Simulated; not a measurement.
TaC under changes of volume

One of the cells (10.985 Å³/atom); the others are scaled copies at fixed shape and fractional positions:

```
Ta C
1.0
     0.00000    2.22300    2.22300
     2.22300    0.00000    2.22300
     2.22300    2.22300    0.00000
Ta C
1 1
Cartesian
  0.0000 0.0000 0.0000
  2.2230 2.2230 2.2230
```

```yaml
Program: an electronic-structure code
Functional: HISS
Potentials_or_basis: built-in PAW
Cutoff: "420 eV (not typed: the program's choice for these potentials)"
k_mesh: 5 × 5 × 5
Occupations: fermi-dirac, width 0.05 eV
Spin: no spin polarisation
```

```csv
volume (Å³/atom),energy over the lowest point (meV/atom),pressure (GPa)
10.326,37.65,22.4
10.546,13.48,13.1
10.766,1.44,4.8
10.985,0.00,-2.8
11.205,8.59,-9.5
11.425,?,?
11.645,51.16,-21.2
```

Task: What does the run at 11.425 Å³/atom give?

Result: Energy over the lowest point 25.86 meV/atom; pressure -15.6 GPa.

Worked out: A Birch-Murnaghan fit of order 3 (a polynomial in V^(-2/3)) to the other rows has its minimum at 10.90 Å³/atom with B0 = V·E''(V) = 367 GPa and B' = 4.1. It gives 25.86 meV/atom at 11.425 Å³/atom, against the run's 25.86, and -dE/dV = -15.6 GPa, against -15.6.

Energies are extrapolated to zero smearing.

Caveats: all runs use coarse meshes; the PAW data sets come from PBE, with cores solved anew for the run's functional, which leaves a small shift of forces and pressure; the thresholds are loose for stress.

Cost: 7 timed runs behind this (HISS single point; inputs of 2 atoms) took 8.6 to 9.9 s of wall time each (median 9.8 s), on 2 threads of Arm Neoverse V2. Launch command: `dft run input.yaml --threads 2 --pin off --max-ram 5632MiB --backend cpu --events-out ev --progress --plain --runs-dir out`. The hosts were shared with other jobs. The program was a development build.
